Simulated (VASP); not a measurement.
Runs of VASP 6.6.1 on MnN. It takes space group F-43m (No. 216, cubic). The conventional cell has a = 4.231 Å, b = 4.231 Å, c = 4.231 Å, α = 90.00°, β = 90.00°, γ = 90.00°. Mn (site symmetry -43m) is surrounded by 4 N at 1.83 Å. N (site symmetry -43m) is surrounded by 4 Mn at 1.83 Å. Measurements of this composition are mostly on another form, of space group No. 139.

```csv
level,U,gap on the mesh (eV),pressure (GPa),moment (μB)
PBE+U,Mn d U = 6 eV,none,77.7,3.82
PBE+U,Mn d U = 2 eV,none,34.9,2.59
PBE+U,Mn d U = 4 eV,none,55.2,3.25
PBE+U,Mn d U = 5 eV,none,65.9,3.53
PBE,-,none,(a),0.93
```

Alike in all rows: task single point; potentials or basis VASP PAW PBE potentials, release 64 (Mn_pv, N); spin collinear, ferromagnetic start; cell as given; k mesh 8 × 8 × 8; cutoff (eV) 520; smearing fermi-dirac 0.05 eV.

Task: Fill in the values left out.

Result: (a) 10.5.

Caveats: a cell with one magnetic atom can't hold antiferromagnetic order, which such compounds often take; the pressure on the cell as given is tens of GPa (some runs); the moment fell far below its start of 4 μB, so a state of higher moment may lie lower in energy (some runs).

A gap of «none» marks a metal or a gap under the smearing width.

Wall times with 2 atoms in the input: PBE+U single point (3 runs), 13 to 14 s each; PBE single point, 14 s. They ran on one MPI rank of Intel Xeon Platinum 8488C (Sapphire Rapids). Launch command: `mpirun -np 1 vasp_std > vasp.out`. The times give a sense of scale, and aren't a controlled comparison. The hosts were shared with other jobs.
